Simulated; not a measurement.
Calculated ⁷³Ge nuclear quadrupole resonance for Ge₂Pt

Cell: an entry of the Crystallography Open Database (COD), taken as it stands.

```cif
data_Ge2Pt
_symmetry_space_group_name_H-M 'Pnnm'
_symmetry_Int_Tables_number 58
_cell_length_a 5.7790
_cell_length_b 6.1970
_cell_length_c 2.9140
_cell_angle_alpha 90.000
_cell_angle_beta 90.000
_cell_angle_gamma 90.000
loop_
_atom_site_label
_atom_site_type_symbol
_atom_site_symmetry_multiplicity
_atom_site_Wyckoff_symbol
_atom_site_fract_x
_atom_site_fract_y
_atom_site_fract_z
Ge Ge 4 g 0.1700 0.6250 0.0000
Pt Pt 2 a 0.0000 0.0000 0.0000
```

One atom of each set is listed.

Level of theory: DFT, PBE, plane waves and PAW, scalar-relativistic, 420 eV cutoff, Γ-centred 8×7×15 k-points, Fermi–Dirac smearing 0.02 eV.

⁷³Ge: I = 9/2, Q = -196.0 mb (year-2017 value). Static lattice, zero field.

Task: At which frequencies do the ⁷³Ge NQR lines lie?

Result: For I = 9/2 and η = 0 the lines are |C_Q|/24 times 1, 2, 3 and 4; η shifts the lowest up most. At large η the states mix, and weaker lines appear at sums of the main ones; lines under 5 % of the strongest are left out.

| site | atoms | V_zz (10²¹ V/m²) | C_Q (MHz) | η | line frequencies (MHz) |
| --- | --- | --- | --- | --- | --- |
| Ge | 4 | 8.79 | -41.6 | 0.94 | 4.13, 4.39, 6.07, 6.42, 8.52 |

At this cell the PBE pressure is 6 GPa, so with PBE the cell would grow if it were relaxed. The largest force is 0.4 eV/Å, so the atoms aren't at the calculated equilibrium and relaxing them would move these values. The run finds no gap above 0.1 eV (a metal, or nearly one), so the gradients can move by 10 % or more with the k-mesh. Without spin–orbit coupling the gradients at and beside Pt can be off by some per cent, at some sites by more.

Hardware: 1 thread of AMD EPYC 9R45 (Zen 5) (x86_64; 16 cores open to the job, memory cap 3.0 GiB, no GPU), a shared host with a load of 0.3 a core. Wall time 20 s, CPU time 20 s, peak memory 0.92 GiB.
